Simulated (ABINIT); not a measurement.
A run of ABINIT 10.8.3 (patched build):

run.abi

```
# Pseudopotentials
pp_dirpath "./"
pseudos "Te.upf, Pd.upf"

# Structure
acell 3*1.0 Angstrom
rprim
     4.1521000000     0.0000000000     0.0000000000
    -2.0760500000     3.5958240791     0.0000000000
     0.0000000000     0.0000000000     5.6719000000
ntypat 2
znucl 52 46
natom 4
typat 1 1 2 2
xred
     0.6666666667     0.3333333333     0.7500000000
     0.3333333333     0.6666666667     0.2500000000
     0.0000000000     0.0000000000     0.5000000000
     0.0000000000     0.0000000000     0.0000000000

# Plane-wave basis
ecut 47.0

# k points
kptopt 1
ngkpt 5 5 4
nshiftk 1
shiftk 0.0 0.0 0.0

# Exchange and correlation
ixc 11

# Bands and occupations
nband 51
occopt 3
tsmear 0.05 eV

# SCF cycle
nstep 100
tolvrs 1.0e-10

# Output
iomode 3
prtwf 0
prtden 0
prteig 0
prtebands 0
enunit 2
prtvol 2
```

Potentials or basis: PseudoDojo NC SR PBE v0.4 stringent.

Command:

```bash
$ abinit run.abi > log 2>&1
```

Hardware: 1 thread of Arm Neoverse V1, with other jobs on the host.

Estimate the wall time of this run.

It took 6.3 min on 1 thread of Arm Neoverse V1, with other jobs on the host, peak memory 0.2 GiB. Counts: scf iterations 12, mpi ranks 1, k points 15, bands 51, plane waves 8821.
